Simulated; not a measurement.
Relaxed bulk InAs, space group F-43m (No. 216):

```yaml
crystal:
  lattice:
    - [0.00000, 3.04373, 3.04373]
    - [3.04373, 0.00000, 3.04373]
    - [3.04373, 3.04373, 0.00000]
  atoms:
    - { symbol: In, position: [0.00000, 0.00000, 0.00000] }
    - { symbol: As, position: [0.75000, 0.75000, 0.75000] }
```

All numbers below come from DFT PBEsol, scalar-relativistic, plane waves, PAW. Cutoff 420 eV, k spacing 0.19 to 0.25 Å⁻¹, dipole correction; no spin polarisation.

Slabs with different planes and terminations (top/bottom plane) are cut from it in 1×1 cells and relaxed. Each holds whole formula units counted by In and an excess Δn of As (negative: a deficit); ΔE is its energy over those formula units in the bulk and the excess in the standard state of As. The formation energy of InAs is -0.399 eV a formula unit (uncorrected), so Δμ(As) runs from -0.399 eV to 0 if no other compound intervenes.

```
               slab A (Å²)  Δn(As)  ΔE (eV)
(100) In/As, In4As4   18.53       0    3.295
(100) As/As, In4As5   18.53   +1.00    3.621
(111) In/As, In4As4   16.05       0    2.020
(100) In/In, In4As3   18.53   -1.00    3.011
```

Task: Work out each slab's surface energy at the As-rich and As-poor ends.

Result: γ = [ΔE − Δn·Δμ(As)]/(2A) × 16.02 J/m² per eV/Å², the mean of both faces:

```csv
slab,As-rich (J/m²),As-poor (J/m²)
"(100) In/As, In4As4",1.42,1.42
"(100) As/As, In4As5",1.57,1.74
"(111) In/As, In4As4",1.01,1.01
"(100) In/In, In4As3",1.30,1.13
```

Task: Does the lowest surface change with the conditions?

Result: No: among these slabs (111) In/As, In4As4 is lowest at both ends, and since each γ is a straight line in Δμ, throughout the range.

Only the planes named were cut, so another facet can lie lower still. Reconstructions in larger cells weren't sought.

Cost: 13 of the runs behind this took 6.3 s to 10 min of wall time each (median 44 s), on 1 to 4 threads of various AMD EPYC and Intel Xeon processors (where recorded). Of these: PBEsol cell relaxation (2 atoms), 39 s on one thread; PBEsol single point (6 runs, 2 to 9 atoms), 15 s to 2.9 min each on one thread; PBEsol relaxation (4 runs, 7 to 9 atoms), 2 to 10 min each on one thread. This isn't a like-for-like benchmark. Some hosts were shared, and the program was a development build.
